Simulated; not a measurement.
# ¹⁷O NMR of the central transition in WO3

Cell: a computed structure from the Materials Project (it need not be an observed phase), taken as it stands.

Space group P4/ncc:1 (No. 130); a = 5.2366, c = 7.8992 Å.

| site | Wyckoff | site symmetry | x | y | z |
| --- | --- | --- | --- | --- | --- |
| W | 4c | 4.. | 0.0000 | 0.5000 | 0.2167 |
| O5 | 8f | ..2 | 0.2970 | 0.2970 | 0.7500 |
| O13 | 4c | 4.. | 0.0000 | 0.5000 | 0.9942 |

One atom of each set is listed.

Level of theory: DFT, PBE, plane waves and PAW, with spin–orbit coupling, 420 eV cutoff, Γ-centred 4×4×3 k-points, Fermi–Dirac smearing 0.02 eV.

¹⁷O has I = 5/2 and Q = -25.58 mb (Pyykkö 2018); at 23.5 T its Larmor frequency is ν₀ = 135.7 MHz. Only the quadrupole interaction is simulated: positions count from each site's isotropic chemical shift, and J coupling is left out, as are shift anisotropy and dipolar coupling, which fast spinning averages.

Question: Give C_Q, η, the quadrupolar product P_Q = |C_Q|(1 + η²/3)^½, the second-order isotropic shift and the breadth of the pattern (fast magic-angle spinning) for each O site.

Answer: 

| site | first shell | C_Q (MHz) | η | P_Q (MHz) | δ_QIS (ppm) | breadth (kHz) |
| --- | --- | --- | --- | --- | --- | --- |
| O5 | 2 W at 1.90 Å, angle 159° | -2.84 | 0.45 | 2.93 | -2.80 | 0.883 |
| O13 | 2 W at 1.76–2.19 Å, angle 180° | -1.13 | 0.00 | 1.13 | -0.416 | 0.121 |

δ_QIS = −(ν_Q²/30ν₀²)[I(I+1) − 3/4](1 + η²/3) × 10⁶ ppm with ν_Q = 3|C_Q|/[2I(2I−1)]; it falls as 1/B₀² in ppm, and the breadth as 1/B₀ in kHz.

An axis of threefold or higher order runs through O13, so V_zz lies along it and η is zero.

Cost: the run behind this (16 atoms in its input) needed 2.8 min of wall time on one thread of Arm Neoverse V1. Launch command: `dft run input.yaml --threads 1 --pin off --max-ram 2560MiB --backend cpu --events-out ev --progress --plain --runs-dir out`. The host was shared with other jobs. The program was a development build.
